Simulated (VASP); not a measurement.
**YSi: relaxation of cell and atoms with PBEsol**

YSi:

```xyz
4
Lattice="2.1180 -5.2293 0.0000 2.1180 5.2293 0.0000 0.0000 0.0000 3.8046" Properties=species:S:1:pos:R:3 pbc="T T T"
Y     2.1180    3.7587    0.9511
Y     2.1180   -3.7587    2.8534
Si    2.1180    0.7969    0.9511
Si    2.1180   -0.7969    2.8534
```

The cell is a database's computed one.

```json
{
  "Program": "VASP 6.6.1",
  "Task": "relaxation of cell and atoms",
  "Functional": "PBEsol",
  "Potentials or basis": "VASP PAW PBE potentials, release 64 (Y_sv, Si)",
  "Cutoff": "600 eV",
  "k mesh": "10 × 10 × 10",
  "Occupations": "methfessel-paxton, width 0.1 eV",
  "Spin": "no spin polarisation",
  "Further INCAR settings": "ALGO = Normal; EDIFF = 1e-07; IBRION = 2; EDIFFG = -0.005; NSW = 90; ISIF = 3"
}
```

The relaxed volume is 21.06 Å³/atom, the relaxed cell is a = 5.641 Å, b = 5.641 Å, c = 3.804 Å, α = 90.00°, β = 90.00°, γ = 135.90° and the space group after relaxing (to 0.05 Å) is Cmcm (No. 63). The energy gained by relaxing is 0.0 meV/atom and the ionic steps are 3. The pressure after relaxing is 0.0 GPa and the largest force after relaxing is 0.004 eV/Å. The band gap on the k mesh is none (metal or under the smearing width).

Forces in eV/Å, atoms in the order of the input:
```
Y    0.000  0.004  0.000
Y    0.000 -0.004  0.000
Si   0.000  0.003  0.000
Si   0.000 -0.003  0.000
```

Final structure:
```xyz
4
Lattice="2.1178 -5.2280 0.0000 2.1178 5.2280 0.0000 0.0000 0.0000 3.8037" Properties=species:S:1:pos:R:3 pbc="T T T"
Y     2.1178    3.7580    0.9509
Y     2.1178   -3.7580    2.8528
Si    2.1178    0.7968    0.9509
Si    2.1178   -0.7968    2.8528
```

Levels at points of the mesh, in eV from the Fermi level:
```csv
k point,band 11,band 12,band 13,band 14,band 15,band 16,band 17,band 18,band 19
"(0.00, 0.00, 0.00)",-2.78,-2.31,-1.60,-1.31,0.24,0.82,1.80,2.64,2.65
"(0.50, 0.00, 0.00)",-4.13,-2.85,-2.32,-1.72,0.41,0.86,1.38,2.33,2.57
"(0.50, 0.50, 0.00)",-2.06,-2.00,-1.82,-1.11,-0.68,1.47,1.80,2.11,2.34
"(0.00, 0.00, 0.50)",-2.97,-2.97,-2.11,-2.11,-0.97,-0.97,3.10,3.10,3.67
"(0.50, 0.00, 0.50)",-3.12,-3.12,-2.20,-2.20,-0.38,-0.38,3.20,3.20,3.69
"(0.50, 0.50, 0.50)",-3.86,-3.86,-1.64,-1.64,-0.05,-0.05,1.60,1.60,2.11
```

It took 6.2 min on 2 MPI ranks on Intel(R) Xeon(R) Platinum 8488C (Sapphire Rapids) (shared host), peak memory 0.54 GiB a rank.

Caveat: the PAW data sets were made with another functional, which shifts forces and pressure a little.
